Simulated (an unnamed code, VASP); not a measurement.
# MgS (Niningerite), level by level in two programs

```
S Mg
1.0
     0.00000    2.54854    2.54854
     2.54854    0.00000    2.54854
     2.54854    2.54854    0.00000
S Mg
1 1
Direct
  0.50000 0.50000 0.50000
  0.00000 0.00000 0.00000
```

Single points on this cell with VASP 6.6.1 and the unnamed code. Each row is one pair of runs. Alike in all rows: spin: off; k mesh: 9 × 9 × 9; smearing: fermi-dirac, width 0.05 eV.

```csv
level,"VASP's potentials, cutoff","unnamed code's potentials, cutoff","gap on the k mesh at the Fermi level (eV), VASP","gap on the k mesh at the Fermi level (eV), the unnamed code","least direct gap on the mesh (eV), VASP","least direct gap on the mesh (eV), the unnamed code","pressure (GPa), VASP","pressure (GPa), the unnamed code"
LDA,"VASP PAW LDA potentials, release 64 (S, Mg), 520 eV","unnamed-code PAW, 420 eV",2.82,2.82,4.00,3.98,1.0,1.6
PBE,"VASP PAW PBE potentials, release 64 (S, Mg), 520 eV","unnamed-code PAW, 420 eV",3.04,3.05,4.22,4.23,6.4,6.7
PBEsol,"VASP PAW PBE potentials, release 64 (S, Mg), 520 eV","unnamed-code PAW, 420 eV",2.96,2.96,4.10,4.09,4.1,4.3
r2SCAN,"VASP PAW PBE potentials, release 64 (S, Mg), 520 eV","unnamed-code PAW, 500 eV",3.70,3.72,5.16,5.18,5.1,5.6
```

Gap on the k mesh at the fermi level (eV): the two programs differ by at most 0.025; least direct gap on the mesh (eV): the two programs differ by at most 0.024; pressure (GPa): the two programs differ by at most 0.61.

Caveats: an odd mesh through Γ misses points on the zone boundary, where band edges often lie (VASP); the PAW data sets were made with another functional, which shifts forces and pressure a little (VASP); odd divisions of the mesh miss points on the zone boundary, where band edges often lie, so the gap on the mesh can be too wide (unnamed code); the PAW data sets come from PBE, with cores solved anew for the run's functional, which leaves a small shift of forces and pressure (unnamed code).

Wall times: PBE single point in the unnamed code, 0.56 s on 2 threads; LDA single point in the unnamed code, 0.71 s on 2 threads; r2SCAN single point in the unnamed code, 2.4 s on one thread. Between them, the runs used 1 to 2 threads of various Arm Neoverse and Intel Xeon processors. The hosts were shared, and the unnamed code was a development build.
